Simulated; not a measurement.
A plane-wave DFT run (scalar-relativistic PAW potentials unless the input names others): input and command.

```yaml
crystal:
  lattice:
    - [4.6503559639, 0.0, 0.0265870701]
    - [0.0, 3.2937143555, 0.0]
    - [-1.0521830925, 0.0, 9.5313873086]
  atoms:
    - { symbol: Hf, position: [0.2838390838, 0.75, 0.6564154559] }
    - { symbol: Hf, position: [0.7161609162, 0.25, 0.3435845441] }
    - { symbol: S, position: [0.8815477807, 0.75, 0.1660019279] }
    - { symbol: S, position: [0.1184522193, 0.25, 0.8339980721] }
    - { symbol: S, position: [0.237877385, 0.25, 0.4453490852] }
    - { symbol: S, position: [0.762122615, 0.75, 0.5546509148] }
    - { symbol: S, position: [0.5321589061, 0.25, 0.8298887857] }
    - { symbol: S, position: [0.4678410939, 0.75, 0.1701112143] }
basis:
  ecutwfc: 420
kpoints:
  mp_grid: { grid: [6, 8, 4] }
hamiltonian:
  xc: pbe
  dispersion: d3bj
scf:
  occupations: { method: gaussian, width: 0.05 }
  n_extra_bands: 32
output:
  forces: true
  eigenvalues: true
  stress: true
```

```bash
dft run input.yaml --threads 2 --pin off --max-ram 5120MiB --backend cpu --events-out ev --progress --plain --runs-dir out
```

Abridged log:
```
scf.n_extra_bands = 32 over 44 filled bands (N_el = 88.0): the run solves 76 bands
Pseudopotentials: kind: paw
Pseudopotential: Hf, paw, valence charge 26, recommended cutoff 420 eV (normal)
Pseudopotential: S, paw, valence charge 6, recommended cutoff 420 eV (normal)
Functional definition: PBE
Crystal: 8 atoms, lattice volume = 146.084 Å³
Basis set: ecut = 420 eV, 2865 PW (Γ), exchange–correlation on 64×48×144 points (8 copies of the dense FFT grid, shifted against one another)
Bands: 76, of which v1, the nominal top of the filled ones, is band 44 counted from 1 (43 counted from 0)
Symmetry: 4 space group operations
Space group: P21/m (ITA 11), of the structure as read, at distance tolerance 5.3e-5 Å
k-points: 70 of 192
Initial density: superposition of atomic densities (neutral atoms: chi_scale 0, normalization atom), corrected by the library's trained network
Initial wavefunctions: pseudopotential atomic-orbital guess
Functional: x = pbe(κ = 0.804, μ = 0.21951497), c = pbe(β = 0.06672455)
SCF iter   1: F=—  HF=-36865.576140 eV  |F-HF|=—  |Δ(HF+E_count)|=         —  Δρ=5.33e-3  dr2=8.69e-2  ethr=1.77e-3  ⟨swp⟩=5.6  Hψ=23719  notcnv=0  defer=780
SCF iter   2: F=—  HF=-36865.604605 eV  |F-HF|=—  |Δ(HF+E_count)|=   2.85e-2  Δρ=5.55e-3  dr2=2.41e-1  ethr=9.88e-5  ⟨swp⟩=2.5  Hψ=7925  notcnv=0  defer=1800
SCF iter   3: F=—  HF=-36865.566264 eV  |F-HF|=—  |Δ(HF+E_count)|=   3.83e-2  Δρ=1.64e-3  dr2=1.81e-2  ethr=9.88e-5  ⟨swp⟩=2.2  Hψ=6912  notcnv=0  defer=1800
SCF iter   4: F=—  HF=-36865.563850 eV  |F-HF|=—  |Δ(HF+E_count)|=   2.41e-3  Δρ=3.98e-4  dr2=5.07e-4  ethr=2.05e-5  ⟨swp⟩=1.2  Hψ=5973  notcnv=0  defer=1794
SCF iter   5: F=—  HF=-36865.563684 eV  |F-HF|=—  |Δ(HF+E_count)|=   1.66e-4  Δρ=1.19e-4  dr2=2.75e-5  ethr=5.76e-7  ⟨swp⟩=2.0  Hψ=6460  notcnv=0  defer=1794
SCF iter   6: F=—  HF=-36865.563990 eV  |F-HF|=—  |Δ(HF+E_count)|=   3.06e-4  Δρ=3.35e-5  dr2=3.15e-6  ethr=3.12e-8  ⟨swp⟩=2.1  Hψ=6158  notcnv=0  defer=1794
SCF iter   7: F=—  HF=-36865.563990 eV  |F-HF|=—  |Δ(HF+E_count)|=   2.69e-7  Δρ=1.14e-5  dr2=3.84e-7  ethr=3.58e-9  ⟨swp⟩=2.0  Hψ=6456  notcnv=0  defer=1794
SCF iter   8: F=-36865.563990 eV  HF=-36865.563990 eV  |F-HF|=2.09e-8  |Δ(HF+E_count)|=   7.27e-8  Δρ=3.93e-6  dr2=3.53e-8  ethr=1.14e-10  ⟨swp⟩=12.0  Hψ=29747  notcnv=0
SCF 1 converged in 8 iterations: F = -36865.563990 eV  dr2 = 3.53e-8
SCF converged after 8 iterations
Free energy (F): -36865.563990 eV
Harris-Foulkes:  -36865.563990 eV  (|F-HF|=2.09e-8)
Internal energy: -36865.562175 eV  (E = F + TS)
E sigma→0 (E₀):  -36865.563082 eV
Entropy (-TS):   -0.001815 eV (-0.227 meV/atom)
Fermi energy:    11.671436 eV
  E_disp       = -3.108583  (pairwise vdW)
--- Forces (eV/Å), atoms counted from 1 ---
  atom   1  Hf    -0.02564838     0.00000000    -0.26445393
  atom   2  Hf     0.02564838     0.00000000     0.26445393
  atom   3  S      3.43678009     0.00000000    -0.06797717
  atom   4  S     -3.43678009     0.00000000     0.06797717
  atom   5  S      0.02513081     0.00000000     0.40746646
  atom   6  S     -0.02513081     0.00000000    -0.40746646
  atom   7  S      3.46393582     0.00000000     0.06129062
  atom   8  S     -3.46393582     0.00000000    -0.06129062
--- Stress (GPa, compression-positive) ---
       30.183348       0.000000       0.043331
        0.000000      13.957471       0.000000
        0.043331       0.000000      -2.428096
  P = ⅓ Tr σ = 13.9042 GPa (139.042 kbar)
```

Apart from outputs, the input differs from a reference run on usual settings in scf.n_extra_bands: not typed → 32. The reference, at the same geometry (not necessarily relaxed), gave pressure 13.90 GPa, largest force 3.464 eV/Å, no gap on the mesh. This run converged in 8 SCF iterations (reference: 8) with an energy at zero smearing within 0.01 meV/atom of the reference's, pressure 13.90 GPa, largest force 3.464 eV/Å, no gap on the mesh.

Time: 23 s on 2 threads of Intel(R) Xeon(R) Platinum 8375C CPU @ 2.90GHz (Ice Lake) (shared host), peak memory 0.87 GiB.